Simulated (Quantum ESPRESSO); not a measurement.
The system is CaC2.

```
Ca C
1.0
    -1.93430    1.93430    3.20211
     1.93430   -1.93430    3.20211
     1.93430    1.93430   -3.20211
Ca C
1 2
Cartesian
  0.0000 0.0000 0.0000
  0.0000 0.0000 2.5752
  0.0000 0.0000 3.8290
```

The cell comes from a database or a generator and needn't be the stable form of this composition.

Base run:

```yaml
Program: Quantum ESPRESSO 7.5
Functional: AM05
Potentials_or_basis: GBRV 1.5 PBE
Cutoff: 612 eV
Density_cutoff: 4898 eV
k_mesh: 8 × 8 × 8, shifted
Occupations: fermi-dirac, width 0.05 eV
Spin: no spin polarisation
```

Its results: pressure 0.2 GPa; largest force 1.126 eV/Å; electronic dielectric tensor (diagonal) 3.67, 3.67, 4.70.

Task: After a change of settings the same cell gave: pressure 2.7 GPa; largest force 0.233 eV/Å; electronic dielectric tensor (diagonal) 3.54, 3.54, 4.54. Which change was it?
A. functional from AM05 to LDA; potentials or basis from GBRV 1.5 PBE to GBRV 1.5 LDA
B. functional from AM05 to BLYP
C. functional from AM05 to PBEsol; potentials or basis from GBRV 1.5 PBE to GBRV 1.5 PBEsol
D. functional from AM05 to WC

Result: B.

BLYP binds less tightly than AM05, so the same cell stands under more pressure.

Caveats: the potentials were made for another functional, which shifts forces and pressure.

Runs at the PBE level aren't shown here.

Run times: 5 timed runs behind this (inputs of 3 atoms) took 10 to 11 min of wall time each (median 10 min), on one thread of Intel Xeon at 2.5 GHz (Skylake/Cascade Lake). The hosts were shared with other jobs.
